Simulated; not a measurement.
The following input was run with an electronic-structure code.

```yaml
crystal:
  lattice:
    - [3.6513143055, 0.0, 0.0]
    - [0.0, 6.0589189126, 0.0]
    - [0.0, 0.0, 27.4323491888]
  atoms:
    - { symbol: S, position: [0.0, 0.7567569615, 0.309853157] }
    - { symbol: Sn, position: [0.5, 0.0, 0.3482765396] }
    - { symbol: S, position: [0.0, 0.2432430385, 0.3866999222] }
    - { symbol: S, position: [0.5, 0.7567569615, 0.4251233048] }
    - { symbol: Sn, position: [0.0, -0.011211027, 0.4644777839] }
    - { symbol: S, position: [0.5, 0.2519087247, 0.4988949594] }
    - { symbol: S, position: [0.0, 0.7669942524, 0.5434215133] }
    - { symbol: Sn, position: [0.5, 0.038695317, 0.5773195368] }
    - { symbol: S, position: [0.0, 0.1866059177, 0.6273778241] }
    - { symbol: Cu, position: [0.5, 0.4366059177, 0.6100738478], spin: 1.0 }
basis:
  ecutwfc: 420
kpoints:
  mp_grid: { grid: [7, 5, 1] }
hamiltonian:
  xc: pbesol
scf:
  occupations: { method: gaussian, width: 0.05 }
output:
  forces: true
  stress: true
  eigenvalues: true
  populations: true
  write_density: true
  write_potential: true
  elf: true
  volumetric_format: npy
magnetization:
  spin_polarized: true
efield:
  axis: 3
  dipole_correction: true
  ramp_width: 0.04
```

Run as
```bash
dft run input.yaml --threads 4 --pin off --max-ram 10240MiB --backend cpu --events-out ev --progress --plain --runs-dir out
```

Level of theory: DFT PBEsol, scalar-relativistic, plane waves, PAW.

Part of what the program printed, abridged (final results; tables in files aren't shown):

```
SCF 1 converged in 23 iterations: F = -29747.993344 eV  dr2 = 1.14e-9
WARN: The output density's exchange-correlation potential varies sharply where the density is thin. Do not read a vacuum level from v_tot or v_xc, or from such a field of the output density. On a cell that repeats whose density bears no net charge and no dipole along the vacuum's axis use v_es (v_loc + v_h of the components); under efield.dipole_correction with no amplitude use v_es + v_field, which holds any external_charges[].barrier, or the levels of the report's work_function block, which leave it out; under a non-zero efield.amplitude the vacuum is tilted and has no level; on a cell that repeats and bears such a dipole with no correction it is tilted too, and efield.dipole_correction wi ...
SCF converged after 23 iterations
Magnetization: 0.1045 μB (48.5523 up, 48.4477 down)
Absolute magnetization: 0.1114 μB (∫|ρ↑−ρ↓|, with the PAW one-centre terms)
Spin contamination: 0.0021 ħ² per cell (⟨S²⟩ above its minimum at these occupations)
Per-site moments (μB) at R_I (Å): [(0.01966702, 1.06102253), (0.01701333, 1.06102253), (0.01611029, 1.06102253), (0.00044175, 1.04964681), (0.00071641, 1.04964681), (0.00119372, 1.03514097), (0.00046312, 1.05133059), (0.00061851, 1.01225541), (0.00086652, 0.99793968), (0.00129265, 0.99793968)]
Free energy (F): -29747.993344 eV
Harris-Foulkes:  -29747.993344 eV  (|F-HF|=9.68e-10)
Internal energy: -29747.987705 eV  (E = F + TS)
E sigma→0 (E₀):  -29747.990524 eV
Entropy (-TS):   -0.005639 eV (-0.564 meV/atom)
Fermi energy:    -0.100503 eV
Dipole field:    D = 0.043281 V/Å  (p = 0.145159 e·Å, saw-weighted, corrected)
Work function:   Φ+ = 4.2774 eV   Φ− = 5.4647 eV
Levels:          The Fermi level and band energies are counted from a zero that moves with the ramp; work functions are not
--- Per-component energies (eV) ---
  E_band       = -1653.804003
  E_kinetic    = 1498.827110
  E_local      = -81383.605828  (includes V_loc(G=0)·N_el)
  E_nonlocal   = 492.341655
  E_hartree    = 40123.258373
  E_xc         = -1793.870799
  E_vxc        = -918.500127  (∫ρ·V_xc dr)
  E_paw        = -17352.058111  (= ΣΔE_a)
  E_vpaw       = -1586.610136  (= ΣTr[D̂ρ^β])
  E_aug_tail   = 0.000285  (compensation charges beyond the density's cutoff)
  E_efield     = 0.003141  (sawtooth field / dipole correction)
  E_vefield    = -2.777897  (∫n·V_field dr)
  E_ewald      = 28665.684051
  E_core_change = 1.432417  (= ΣΔE_core)
  E_smearing   = -0.005639  (= −TS)
--- Forces (eV/Å), atoms counted from 1 ---
  atom   1  S      0.00000000     1.35851817     0.39819709
  atom   2  Sn     0.00000000    -1.74773080    -0.35328813
  atom   3  S      0.00000000     0.31210398     0.01635583
  atom   4  S      0.00000000     0.03389699     0.18273620
  atom   5  Sn     0.00000000    -0.01627115    -0.69655079
  atom   6  S      0.00000000     0.14172591     0.13384667
  atom   7  S      0.00000000    -0.69869964     0.21963556
  atom   8  Sn     0.00000000    -1.75282101    -1.18621067
  atom   9  S      0.00000000     2.35097269     1.16614619
  atom  10  Cu     0.00000000     0.01830446     0.11912028
--- Stress (GPa, compression-positive) ---
       -0.375811       0.000000       0.000000
        0.000000      -0.065641       0.760329
        0.000000       0.760329       0.481011
  P = ⅓ Tr σ = 0.0132 GPa (0.132 kbar)
--- Band table (eV; the first three rows and the last of 24) ---
  k-point 0 ↑: bands = ["-112.2128", "-69.8943", "-69.7389", "-69.7013", "-22.5611", "-22.4883", "-22.4641", "-22.4479", "-22.4384", "-22.4304", "-22.3931", "-22.3764", "-22.3420", "-22.3087", "-22.1478", "-22.0318", "-22.0177", "-21.9857", "-21.9700", "-15.3235", "-14.6722", "-13.9321", "-13.2775", "-12.9020", "-12.3595", "-8.1193", "-7.4159", "-6.8222", "-5.7347", "-5.0997", "-4.8537", "-4.4721", "-3.7647", "-3.7262", "-3.6937", "-3.0230", "-2.9329", "-2.8109", "-2.6332", "-2.6325", "-2.4674", "-2.3226", "-2.1346", "-1.9135", "-1.8386", "-1.4962", "-1.4452", "-1.1953", "-0.6871", "0.1301", "0.3069", "1.2724", "2.0162", "2.4799", "2.9040", "3.2101", "3.5457", "3.6152", "4.0462"]
  k-point 1 ↑: bands = ["-112.2128", "-69.8943", "-69.7389", "-69.7013", "-22.5611", "-22.4883", "-22.4641", "-22.4479", "-22.4384", "-22.4304", "-22.3931", "-22.3763", "-22.3420", "-22.3087", "-22.1478", "-22.0318", "-22.0178", "-21.9857", "-21.9700", "-15.2896", "-14.6475", "-13.9162", "-13.3620", "-12.9432", "-12.3767", "-8.1517", "-7.2981", "-6.6970", "-5.9406", "-4.9797", "-4.8663", "-4.3477", "-3.7327", "-3.7202", "-3.6113", "-3.0526", "-2.8727", "-2.8484", "-2.6467", "-2.6390", "-2.3816", "-2.2975", "-2.2591", "-2.0726", "-1.9777", "-1.5365", "-1.4708", "-1.2147", "-0.4958", "0.0185", "0.4216", "1.1964", "1.9710", "2.6437", "2.8728", "3.2052", "3.5904", "3.7077", "3.9990"]
  k-point 2 ↑: bands = ["-112.2128", "-69.8943", "-69.7389", "-69.7013", "-22.5612", "-22.4883", "-22.4642", "-22.4478", "-22.4384", "-22.4304", "-22.3931", "-22.3762", "-22.3420", "-22.3087", "-22.1479", "-22.0317", "-22.0178", "-21.9857", "-21.9700", "-15.2300", "-14.6043", "-13.8866", "-13.5026", "-13.0185", "-12.3992", "-8.1989", "-7.1542", "-6.4333", "-6.1279", "-4.9343", "-4.8857", "-4.1319", "-3.6413", "-3.6310", "-3.4831", "-3.3568", "-2.8543", "-2.7531", "-2.6971", "-2.6628", "-2.4607", "-2.3772", "-2.2370", "-2.1344", "-2.0945", "-1.7052", "-1.4214", "-1.2437", "-0.4286", "0.1410", "0.5469", "1.0336", "2.1066", "2.5025", "2.9129", "3.2889", "3.4838", "3.7810", "3.9312"]
  k-point 11 ↓: bands = ["-112.2122", "-69.8933", "-69.7390", "-69.7008", "-22.5614", "-22.5283", "-22.4794", "-22.4601", "-22.4363", "-22.4062", "-22.3913", "-22.3424", "-22.3349", "-22.3039", "-22.1009", "-22.0472", "-22.0301", "-22.0192", "-21.9089", "-14.0367", "-13.6326", "-13.0903", "-13.0082", "-12.8340", "-11.6403", "-9.2280", "-8.5052", "-7.8849", "-6.4722", "-6.1126", "-5.6095", "-5.1702", "-4.6692", "-4.3442", "-4.0300", "-3.9342", "-3.7095", "-3.1356", "-2.9907", "-2.7887", "-2.7343", "-2.6572", "-2.4820", "-2.2011", "-2.1130", "-1.9814", "-1.5872", "-1.2353", "-0.7033", "-0.0297", "0.4684", "0.8555", "2.6696", "2.8739", "3.2696", "3.8040", "4.0844", "4.1891", "4.4160"]
--- Löwdin populations: 10 sites ---
  site symbol q [e]    m [muB]
     0      S      6.3637     0.0290
     1     Sn     13.2338     0.0381
     2      S      6.2950     0.0233
     3      S      6.2751     0.0003
     4     Sn     13.2404     0.0014
     5      S      6.3031     0.0016
     6      S      6.3810     0.0005
     7     Sn     13.4420     0.0030
     8      S      6.3980     0.0012
     9     Cu     18.4991     0.0028
  spilling = 0.005864 (of n_electrons = 97.000000)
```

The calculation finished and met its thresholds.

It took 60 s on 4 threads of Intel(R) Xeon(R) Platinum 8259CL CPU @ 2.50GHz (Skylake/Cascade Lake), with other jobs on the host, peak memory 1.6 GiB.